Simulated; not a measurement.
EuCo2P2: band structure with PBEsol

EuCo2P2:

```xyz
5
Lattice="-1.8908 1.8908 5.4350 1.8908 -1.8908 5.4350 1.8908 1.8908 -5.4350" Properties=species:S:1:pos:R:3 pbc="T T T"
Eu    0.0000    0.0000    0.0000
Co    1.8908    0.0000    2.7175
Co    0.0000    1.8908    2.7175
P     0.0000    0.0000    3.8273
P     0.0000    0.0000    7.0426
```

The cell is a database's computed one.

```yaml
Program: an electronic-structure code
Task: band structure
Functional: PBEsol
Potentials_or_basis: built-in PAW earlier set
Cutoff: "900 eV (not typed: the program's choice for these potentials)"
k_mesh: 10 × 10 × 10
Occupations: fermi-dirac, width 0.05 eV
Spin: collinear spin, ferromagnetic start
Starting_moments: "[7.0, 2.0, 2.0, 0.0, 0.0] μB"
Path: "[[\"G\", \"X\", \"Y\", \"S\", \"G\", \"Z\", \"S1\", \"N\", \"P\", \"Y1\", \"Z\"], [\"X\", \"P\"]]"
Points_for_each_segment_of_the_path: 14
```

```
Pressure               : -4.3 GPa
Largest force          : 0.411 eV/Å
Band gap on the k mesh : none (metal or under the smearing width)
Net moment             : 7.78 μB per cell
Absolute moment        : 7.93 μB per cell
Site moments           : Eu +6.67; Co +0.46; P -0.02 μB
```

Forces on the atoms (eV/Å):
```
Eu   0.000  0.000  0.000
Co   0.000  0.000  0.000
Co   0.000  0.000  0.000
P    0.000  0.000  0.411
P    0.000  0.000 -0.411
```

Stress tensor (GPa, compression positive):
```
-4.80  0.00  0.00
 0.00 -4.80  0.00
 0.00  0.00 -3.17
```

Levels at the corners of the path, in eV from the Fermi level:
Spin up:
```
point  band 33  band 34  band 35  band 36  band 37  band 38
    Γ    -0.34    -0.34    -0.30     2.23     2.23     3.28
    X    -0.36    -0.36    -0.35    -0.33     0.00     3.49
    Y    -0.36    -0.35    -0.32    -0.24     0.01     3.55
    S    -0.34     0.21     0.23     1.71     1.80     1.86
    Γ    -0.34    -0.34    -0.30     2.23     2.23     3.28
    Z    -0.14    -0.14     0.46     0.59     2.12     2.12
   S1    -0.34     0.21     0.23     1.71     1.80     1.86
    N    -0.34     0.18     0.32     1.05     1.66     2.85
    P    -0.37    -0.34    -0.33    -0.33    -0.02     3.97
   Y1    -0.36    -0.35    -0.32    -0.24     0.01     3.55
    Z    -0.14    -0.14     0.46     0.59     2.12     2.12
    X    -0.36    -0.36    -0.35    -0.33     0.00     3.49
    P    -0.37    -0.34    -0.33    -0.33    -0.02     3.97
```
Spin down:
| point | band 23 | band 24 | band 25 | band 26 | band 27 | band 28 | band 29 | band 30 | band 31 | band 32 |
| --- | --- | --- | --- | --- | --- | --- | --- | --- | --- | --- |
| Γ | -1.24 | -1.01 | -0.72 | -0.72 | 0.13 | 0.44 | 2.16 | 2.16 | 3.41 | 3.43 |
| X | -2.11 | -1.49 | -1.14 | -1.13 | -1.04 | -0.90 | 0.36 | 0.38 | 3.92 | 4.01 |
| Y | -2.09 | -1.55 | -1.14 | -1.00 | -1.00 | -0.83 | 0.39 | 0.42 | 3.89 | 3.96 |
| S | -1.78 | -1.72 | -1.62 | -0.72 | 0.21 | 0.67 | 1.86 | 1.88 | 2.20 | 3.51 |
| Γ | -1.24 | -1.01 | -0.72 | -0.72 | 0.13 | 0.44 | 2.16 | 2.16 | 3.41 | 3.43 |
| Z | -0.98 | -0.58 | -0.50 | -0.50 | 0.13 | 0.44 | 1.36 | 2.48 | 2.48 | 3.37 |
| S1 | -1.78 | -1.72 | -1.62 | -0.72 | 0.21 | 0.67 | 1.86 | 1.88 | 2.20 | 3.51 |
| N | -1.94 | -1.89 | -1.38 | -1.23 | 0.68 | 0.81 | 0.92 | 1.72 | 3.38 | 3.53 |
| P | -2.20 | -1.26 | -1.26 | -1.14 | -1.14 | -0.90 | 0.37 | 0.37 | 3.96 | 3.96 |
| Y1 | -2.09 | -1.55 | -1.14 | -1.00 | -1.00 | -0.83 | 0.39 | 0.42 | 3.89 | 3.96 |
| Z | -0.98 | -0.58 | -0.50 | -0.50 | 0.13 | 0.44 | 1.36 | 2.48 | 2.48 | 3.37 |
| X | -2.11 | -1.49 | -1.14 | -1.13 | -1.04 | -0.90 | 0.36 | 0.38 | 3.92 | 4.01 |
| P | -2.20 | -1.26 | -1.26 | -1.14 | -1.14 | -0.90 | 0.37 | 0.37 | 3.96 | 3.96 |

Run time: 3.1 min on 2 threads of Arm Neoverse V2 (shared host), peak memory 2.4 GiB.

Caveat: spin-orbit coupling is left out, which moves the levels of the heavy elements; without U or exact exchange the f levels are misplaced, which can close gaps and shift moments and volumes; the PAW data sets come from PBE, with cores solved anew for the run's functional, which leaves a small shift of forces and pressure. The state reached can hang on the start; a lower one may exist.
